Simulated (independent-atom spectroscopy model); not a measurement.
## Microprobe k-ratios of AgBiSe₂

Material: AgBiSe₂, density 7.956 g/cm³ (from a cell in the Crystallography Open Database). Simulated microprobe data: single-scattering Monte Carlo (8000 tracks, Dirac elastic cross sections, Joy-Luo stopping), k-ratios against notional pure-element standards, absorption on the way out, no fluorescence or Coster-Kronig feeding. H to Be give no line.

Input settings:

```yaml
task: "epma"
elements: ["Ag", "Bi", "Se"]
counts: [1, 1, 2]
density: 7.956   # g/cm^3
beam_energy: 20.0   # keV
take_off_angle: 40   # deg
```

Beam 20 keV at normal incidence, take-off angle 40°.

```
 line  mass share (%)  k-ratio  k / mass fraction  escaping fraction  mean depth (nm)
Ag Lα            22.7    0.173               0.76               0.59              350
Bi Mα            44.0    0.364               0.83               0.62              360
Se Lα            33.3    0.227               0.68               0.41              380
```

Run: 0.89 s of CPU time on 1 thread of Intel(R) Xeon(R) Processor @ 2.60GHz (shared host), peak memory 0.87 GiB. The time includes the standards where they had not yet been cached.
